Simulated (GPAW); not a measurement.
CsI: single point with PBE

The system is CsI.

```xyz
2
Lattice="0.0000 3.9051 3.9051 3.9051 0.0000 3.9051 3.9051 3.9051 0.0000" Properties=species:S:1:pos:R:3 pbc="T T T"
Cs    0.0000    0.0000    0.0000
I     3.9051    3.9051    3.9051
```

The cell comes from a database or a generator and needn't be the stable form of this composition.

```
Program             : GPAW 26.7.0
Task                : single point
Functional          : PBE
Potentials or basis : GPAW PAW data sets (gpaw-data 1.2.1)
Cutoff              : 600 eV
Basis               : pw
k mesh              : 6 × 6 × 6
Occupations         : gaussian, width 0.02 eV
Spin                : no spin polarisation
Maxiter             : 150
```

- Pressure: 0.2 GPa
- Band gap on the k mesh: 3.91 eV, direct

Levels at points of the mesh, in eV from the valence-band top:
| k point | band 4 | band 5 | band 6 | band 7 | band 8 | band 9 | band 10 | band 11 | band 12 |
| --- | --- | --- | --- | --- | --- | --- | --- | --- | --- |
| (0.00, 0.00, 0.00) | -6.76 | -6.76 | 0.00 | 0.00 | 0.00 | 3.91 | 5.68 | 5.68 | 5.68 |
| (0.50, 0.50, 0.00) | -6.82 | -6.82 | -0.29 | -0.10 | -0.10 | 4.49 | 5.88 | 6.99 | 7.36 |
| (0.50, 0.50, 0.50) | -6.76 | -6.72 | -0.77 | -0.33 | -0.33 | 5.87 | 6.35 | 7.36 | 7.36 |

Wall time 19 s on 1 thread of Intel(R) Xeon(R) Platinum 8259CL CPU @ 2.50GHz (Skylake/Cascade Lake), with other jobs on the host, peak memory 0.2 GiB.

Caveat: spin-orbit coupling is left out, which moves the levels of the heavy elements.
